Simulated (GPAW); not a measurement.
Crystal: Ti3Sn.

```xyz
4
Lattice="4.1569 0.0000 0.0000 0.0000 4.1569 0.0000 0.0000 0.0000 4.1569" Properties=species:S:1:pos:R:3 pbc="T T T"
Sn    0.0000    0.0000    0.0000
Ti    0.0000    2.0785    2.0785
Ti    2.0785    0.0000    2.0785
Ti    2.0785    2.0785    0.0000
```

Measurements of this composition are mostly on another form, of space group No. 194.

Base run:

```yaml
Program: GPAW 26.7.0
Functional: PBEsol
Potentials_or_basis: PAW data sets generated in the run's folder for this functional
Cutoff: 600 eV
Basis: pw
k_mesh: 7 × 7 × 7
Occupations: fermi-dirac, width 0.05 eV
Spin: no spin polarisation
```

Its results: pressure -4.1 GPa.

Question: The run is repeated on the same cell with these changes: functional from PBEsol to LDA; potentials or basis from PAW data sets generated in the run's folder for this functional to the program's PAW data sets (release 1.2.1) made for this functional. What comes out?

Answer: Pressure -8.0 GPa.

Not every run made on this cell is shown here.

Wall time of the runs with 4 atoms in the input: LDA band structure, 2.5 min; PBEsol band structure, 2.6 min. They ran on one thread of Arm Neoverse V1. Each time covers all that its run computed. The hosts were shared, so the times are rough.
